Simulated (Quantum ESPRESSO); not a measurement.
**Ge2Mo under changes of volume**

One of the cells (15.041 Å³/atom); the others are scaled copies at fixed shape and fractional positions:

```xyz
3
Lattice="-1.6601 1.6601 4.0932 1.6601 -1.6601 4.0932 1.6601 1.6601 -4.0932" Properties=species:S:1:pos:R:3 pbc="T T T"
Mo    0.0000    0.0000    0.0000
Ge    0.0000    0.0000    2.7697
Ge    0.0000    0.0000    5.4167
```

The cell comes from a database or a generator and needn't be the stable form of this composition.

- Program: Quantum ESPRESSO 7.5
- Functional: PBEsol
- Potentials or basis: GBRV 1.5 PBEsol
- Cutoff: 612 eV
- Density cutoff: 4898 eV
- k mesh: 11 × 11 × 11
- Occupations: fermi-dirac, width 0.05 eV
- Spin: no spin polarisation

```tsv
volume (Å³/atom)	energy over the lowest point (meV/atom)	pressure (GPa)
14.138	19.96	9.5
14.439	5.93	4.9
14.740	0.00	0.9
15.041	?	?
15.341	9.03	-6.0
15.642	22.49	-8.8
15.943	41.03	-11.4
```

Problem. What does the run at 15.041 Å³/atom give?

Solution. Energy over the lowest point 1.31 meV/atom; pressure -2.7 GPa.

Worked out: A Birch-Murnaghan fit of order 3 (a polynomial in V^(-2/3)) to the other rows has its minimum at 14.83 Å³/atom with B0 = V·E''(V) = 183 GPa and B' = 4.8 at fixed shape and positions, which overstates the stiffness. It gives 1.32 meV/atom at 15.041 Å³/atom, against the run's 1.31, and -dE/dV = -2.5 GPa, against -2.7.

Energies are extrapolated to zero smearing.

Time and hardware: 7 timed runs behind this (PBEsol single point; inputs of 3 atoms) took 78 to 83 s of wall time each (median 79 s), on 2 MPI ranks of Arm Neoverse V1. Launch command: `OMP_NUM_THREADS=1 mpirun -n 2 pw.x -nk 2 -in pw.in > pw.out`. The hosts were shared with other jobs, which can slow a run.
